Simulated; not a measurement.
System: NdSiRu, a cell derived from the structure in space group 129 by a strain and random displacements, 6 atoms in the cell.

```
CELL_PARAMETERS angstrom
4.19018 0.04760 -0.02217
0.04760 4.17034 0.03165
-0.03596 0.05133 6.84360
ATOMIC_POSITIONS crystal
Nd 0.28398 0.39572 0.14361
Nd 0.76356 0.88299 0.80003
Si 0.28357 0.37232 0.63163
Si 0.75600 0.88960 0.28871
Ru 0.75600 0.36775 0.46273
Ru 0.27464 0.88481 0.45563
```

Code and potentials: built-in PAW hard set, 700 eV. Settings: k-mesh 3×3×2 Γ-centred; Fermi–Dirac smearing of 0.15 eV; no spin polarisation; no spin–orbit coupling.

Plain PBE gives:

```
Pressure : 2.44 GPa
```

```json
{"atom": "Nd1", "Fx (eV/Å)": "-0.485", "Fy (eV/Å)": "-0.042", "Fz (eV/Å)": "-0.223"}
{"atom": "Nd2", "Fx (eV/Å)": "0.295", "Fy (eV/Å)": "-0.192", "Fz (eV/Å)": "-0.391"}
{"atom": "Si3", "Fx (eV/Å)": "-1.124", "Fy (eV/Å)": "0.436", "Fz (eV/Å)": "1.035"}
{"atom": "Si4", "Fx (eV/Å)": "0.938", "Fy (eV/Å)": "-0.602", "Fz (eV/Å)": "-0.865"}
{"atom": "Ru5", "Fx (eV/Å)": "1.542", "Fy (eV/Å)": "1.074", "Fz (eV/Å)": "-0.036"}
{"atom": "Ru6", "Fx (eV/Å)": "-1.167", "Fy (eV/Å)": "-0.674", "Fz (eV/Å)": "0.479"}
```

Q: What changes under r²SCAN?

A: The pressure drops by 1.14 GPa to 1.30 GPa; the forces move by 229 meV/Å (rms):

| atom | Fx (eV/Å) | Fy (eV/Å) | Fz (eV/Å) |
| --- | --- | --- | --- |
| Nd1 | -0.525 | -0.061 | -0.085 |
| Nd2 | 0.319 | -0.191 | -0.582 |
| Si3 | -1.121 | 0.424 | 0.700 |
| Si4 | 0.936 | -0.584 | -0.506 |
| Ru5 | 1.524 | 1.087 | 0.060 |
| Ru6 | -1.133 | -0.674 | 0.412 |

The stress includes the program's correction for the finite plane-wave basis.

The k-mesh is coarse, so these values belong to this mesh and can lie far from the converged ones. The open f shell is treated without spin here, so this is a model state and not the ground state. With an open f shell the self-consistent state may not be the lowest one. Potentials made with PBE were used with another functional (at least in: built-in PAW hard set, 700 eV (r²SCAN)).
